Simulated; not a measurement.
Input and command of a calculation (plane waves; scalar-relativistic PAW potentials unless the input names others):

```yaml
crystal:
  lattice:
    - [-3.7240006046, 0.0, 0.0]
    - [-1.8620003023, -3.2250791273, 0.0]
    - [-2.7930004535, -1.6125395636, 10.124]
  atoms:
    - { symbol: Pt, position: [-0.375, -0.375, 0.75] }
    - { symbol: Pt, position: [-0.125, -0.125, 0.25] }
    - { symbol: Se, position: [-0.1041666667, -0.1041666667, 0.875] }
    - { symbol: Se, position: [0.1458333333, 0.1458333333, 0.375] }
    - { symbol: Se, position: [0.6041666667, 0.6041666667, 0.125] }
    - { symbol: Se, position: [0.3541666667, 0.3541666667, 0.625] }
basis:
  ecutwfc: 420
kpoints:
  mp_grid: { grid: [14, 13, 6] }
hamiltonian:
  xc: pbe
  dispersion: d3bj
scf:
  occupations: { method: gaussian, width: 0.15 }
  max_iter: 100
output:
  forces: true
  eigenvalues: true
  stress: true
```

```bash
dft run input.yaml --threads 2 --pin off --max-ram 5120MiB --backend cpu --events-out ev --progress --plain --runs-dir out
```

Abridged log:
```
Warning: crystal.symmetry: narrowed to the stabiliser of the k-point mesh — unitary ops 4 → 2; excluded 2 operations that carry a point of the 14×13×6 mesh (shift [0, 0, 0]) off the mesh (the run samples exactly the mesh kpoints.mp_grid names, as under crystal.symmetry.detect: false, and its converged state has the mesh's symmetry, not the crystal's; ε∞, the Born charges and the force constants of a linear response (`dielectric:` by the response, `phonons.method: dfpt`) are averaged over those of the crystal's operations that the state keeps within a tolerance, where `mesh_tensors`, `unaverage ...
Basis set: ecut = 420 eV, 2393 PW (Γ), exchange–correlation on 50×50×144 points (8 copies of the dense FFT grid, shifted against one another)
Bands: 60, of which v1, the nominal top of the filled ones, is band 50 counted from 1 (49 counted from 0)
Symmetry: 2 space group operations
k-points: 548 of 1092
SCF iter   1: F=—  HF=-46926.998636 eV  |F-HF|=—  |Δ(HF+E_count)|=         —  Δρ=2.54e-3  dr2=6.64e-3  ethr=1.77e-3  ⟨swp⟩=5.4  Hψ=111307  notcnv=0  defer=79
SCF iter   2: F=—  HF=-46927.000948 eV  |F-HF|=—  |Δ(HF+E_count)|=   2.31e-3  Δρ=8.58e-4  dr2=2.49e-3  ethr=6.64e-6  ⟨swp⟩=2.0  Hψ=49930  notcnv=0  defer=121
SCF iter   3: F=—  HF=-46927.000446 eV  |F-HF|=—  |Δ(HF+E_count)|=   5.02e-4  Δρ=3.39e-4  dr2=5.01e-4  ethr=2.49e-6  ⟨swp⟩=2.0  Hψ=42853  notcnv=0  defer=121
SCF iter   4: F=—  HF=-46927.000355 eV  |F-HF|=—  |Δ(HF+E_count)|=   9.05e-5  Δρ=7.49e-5  dr2=1.43e-5  ethr=5.01e-7  ⟨swp⟩=2.0  Hψ=40706  notcnv=0  defer=121
SCF iter   5: F=—  HF=-46927.000335 eV  |F-HF|=—  |Δ(HF+E_count)|=   2.05e-5  Δρ=2.22e-5  dr2=1.68e-6  ethr=1.43e-8  ⟨swp⟩=2.0  Hψ=41213  notcnv=0  defer=121
SCF iter   6: F=-46927.000335 eV  HF=-46927.000335 eV  |F-HF|=5.55e-9  |Δ(HF+E_count)|=   2.85e-7  Δρ=6.33e-6  dr2=9.62e-8  ethr=1.00e-10  ⟨swp⟩=7.7  Hψ=157291  notcnv=0
SCF 1 converged in 6 iterations: F = -46927.000335 eV  dr2 = 9.62e-8
SCF converged after 6 iterations
Free energy (F): -46927.000335 eV
Harris-Foulkes:  -46927.000335 eV  (|F-HF|=5.55e-9)
Internal energy: -46926.981801 eV  (E = F + TS)
E sigma→0 (E₀):  -46926.991068 eV
Entropy (-TS):   -0.018533 eV (-3.089 meV/atom)
Fermi energy:    13.426487 eV
  E_disp       = -2.858563  (pairwise vdW)
--- Forces (eV/Å), atoms counted from 1 ---
  atom   1  Pt     0.05057327     0.02798219    -0.26270468
  atom   2  Pt    -0.05057327    -0.02798219     0.26270468
  atom   3  Se    -0.25988049    -0.14893777    -0.02865065
  atom   4  Se     0.13917764     0.07995578     0.64000425
  atom   5  Se     0.25988049     0.14893777     0.02865065
  atom   6  Se    -0.13917764    -0.07995578    -0.64000425
--- Stress (GPa, compression-positive) ---
        4.751886      -0.639343       1.971408
       -0.639343       5.485402       1.133938
        1.971407       1.133938       6.141608
  P = ⅓ Tr σ = 5.4596 GPa (54.596 kbar)
```

One setting here is unusual or wrong in general: a mesh that breaks the symmetry (kpoints.mp_grid.grid: [14, 14, 5] → [14, 13, 6]). For this cell it did little harm to the result: the run converged in 6 SCF iterations (reference: 7) with an energy at zero smearing 0.02 meV/atom below the reference's, pressure 5.46 GPa, largest force 0.660 eV/Å, no gap on the mesh. The program drops the symmetry operations that the mesh breaks, which leaves more k-points to solve, 548 here. A reference run from the same start on usual settings converged with pressure 5.46 GPa, largest force 0.659 eV/Å, no gap on the mesh.

The run took 57 s on 2 threads of Intel(R) Xeon(R) Platinum 8488C (Sapphire Rapids), on a shared host, peak memory 2.4 GiB.